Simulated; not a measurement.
Crystal: CaF2.

```
CELL_PARAMETERS angstrom
3.74957 0.00000 0.00000
0.00000 3.74957 0.00000
0.00000 0.00000 3.02289
ATOMIC_POSITIONS crystal
Ca 0.00000 0.00000 0.50000
F 0.50000 0.00000 0.00000
F 0.00000 0.50000 0.00000
```

The cell comes from a database or a generator and needn't be the stable form of this composition.

Base run:

```yaml
Program: an electronic-structure code
Functional: LDA
Potentials_or_basis: built-in PAW
Cutoff: "420 eV (not typed: the program's choice for these potentials)"
k_mesh: 7 × 7 × 9
Occupations: fermi-dirac, width 0.05 eV
Spin: no spin polarisation
```

Its results: band gap on the k mesh 4.96 eV, indirect (least direct gap 5.51 eV); pressure -8.1 GPa.

Q: After a change of settings the same cell gave: band gap on the k mesh 5.87 eV, indirect (least direct gap 6.40 eV); pressure -3.3 GPa. Which change was it?
A. functional from LDA to PBEsol
B. functional from LDA to PBE
C. functional from LDA to PBE0; k mesh from 7 × 7 × 9 to 4 × 4 × 6
D. functional from LDA to r2SCAN; cutoff from 420 eV (not typed: the program's choice for these potentials) to 500 eV (not typed: the program's choice for these potentials)

A: D.

r2SCAN gives the wider gap, since meta-GGAs in the generalised Kohn-Sham scheme recover part of the derivative discontinuity.

Caveats: the k mesh misses the band edges, so the gap on the mesh is wider than the one along the path; the PAW data sets come from PBE, with cores solved anew for the run's functional, which leaves a small shift of forces and pressure.

Wall-clock times with 3 atoms in the input: PBEsol band structure, 4.8 s on one thread; PBE band structure, 5 s on one thread; LDA band structure, 5.8 s on one thread; r2SCAN band structure, 8.3 s on one thread; PBE0 band structure, 2.1 min on 2 threads. They ran on Intel Xeon at 2.3 GHz or Intel Xeon at 2.7 GHz. The times give a sense of scale, and aren't a controlled comparison. The hosts were shared, so the times are rough. The program was a development build.
